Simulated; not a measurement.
HCl (started from an entry of an open crystallographic database) with hydrogen sites as listed, relaxed with r2SCAN+rVV10. It is orthorhombic, Cmc2_1 (No. 36); a = 5.746 Å, b = 4.899 Å, c = 5.120 Å in the conventional setting, 18.01 Å³ an atom. Around H lie 1 Cl at 1.31 Å; around Cl lie 1 H at 1.31 Å.

```cif
data_structure
_symmetry_space_group_name_H-M 'Cmc2_1'
_symmetry_Int_Tables_number 36
_cell_length_a 5.7455
_cell_length_b 4.8988
_cell_length_c 5.1202
_cell_angle_alpha 90.000
_cell_angle_beta 90.000
_cell_angle_gamma 90.000
_cell_volume 144.11
loop_
_atom_site_label
_atom_site_type_symbol
_atom_site_symmetry_multiplicity
_atom_site_Wyckoff_symbol
_atom_site_fract_x
_atom_site_fract_y
_atom_site_fract_z
_atom_site_occupancy
H1 H 4 a 0.50000 0.43681 0.82336 1
Cl1 Cl 4 a 0.50000 0.25153 0.00664 1
```

The questions ask for values computed with a PAW code on this geometry. No spin polarisation and no zero-point or thermal motion.

Given (8×8×6 mesh): With r2SCAN the gap is 6.44 eV and direct, at Γ.

Question: Estimate the gap with LDA on 8×8×6.

Answer: With LDA the gap is 5.34 eV and direct, at Γ. The gap differs by -1.10 eV from r2SCAN's.

Question: How does the gap change from r2SCAN to HSE06 (6×6×4)?

Answer: HSE06 gives a direct gap of 7.27 eV at Γ. The gap differs by +0.83 eV from r2SCAN's.

Question: Estimate the gap with DDH-PBE0 on 6×6×4.

Answer: With DDH-PBE0 the gap is 9.42 eV and direct, at Γ. The share of exact exchange is 0.405. The gap differs by +2.98 eV from r2SCAN's.

Question: Estimate the gap with PBE0 on 6×6×4.

Answer: With PBE0 the gap is 8.02 eV and direct, at Γ. The gap differs by +1.58 eV from r2SCAN's.

Question: Order these levels by the gap that they give, smallest first.
A. DDH-PBE0
B. PBE0
C. LDA
D. r2SCAN
E. HSE06
F. r2SCAN0
G. Hartree-Fock
H. PBE

Answer: C (5.34 eV), H (5.79 eV), D (6.44 eV), E (7.27 eV), B (8.02 eV), F (8.37 eV), A (9.42 eV), G (14.70 eV).

Question: What does G0W0@PBE with 533 empty bands, a screening cutoff of 220 eV and a 4×4×4 mesh give?

Answer: 8.88 eV (PBE's gap over the path plus the quasiparticle shift read on the mesh). The quasiparticle gap on this mesh is 8.88 eV (direct at Γ), against 5.79 eV from PBE: +3.09 eV. Renormalisation factors Z lie between 0.80 and 0.85. No extrapolation in bands, cutoff or mesh was made for G0W0.

Question: How strongly does the crystal screen a field with clamped ions (r2SCAN)?

Answer: ε∞: 2.16, 2.47 and 2.59 along x, y and z. Born charges, averaged over directions: H +0.55, Cl -0.55 e.

The meshes of the hybrids are coarse, so their gaps aren't converged to the digits shown.

Timing: 13 timed runs behind this (inputs of 4 atoms) took 5.8 s to 21 min of wall time each (median 72 s), on 2 threads of Arm Neoverse V1. Among them: LDA single point, 5.8 s; PBE band structure, 7.6 s; r2SCAN single point, 14 s; PBE0 single point, 82 s; HSE06 single point, 84 s; r2SCAN0 single point, 2.1 min. Launch command: `dft run input.yaml --threads 2 --pin off --max-ram 2211MiB --backend cpu --events-out ev --progress --plain --runs-dir out`. Each time covers all that its run computed. The hosts were shared, and the program was a development build.
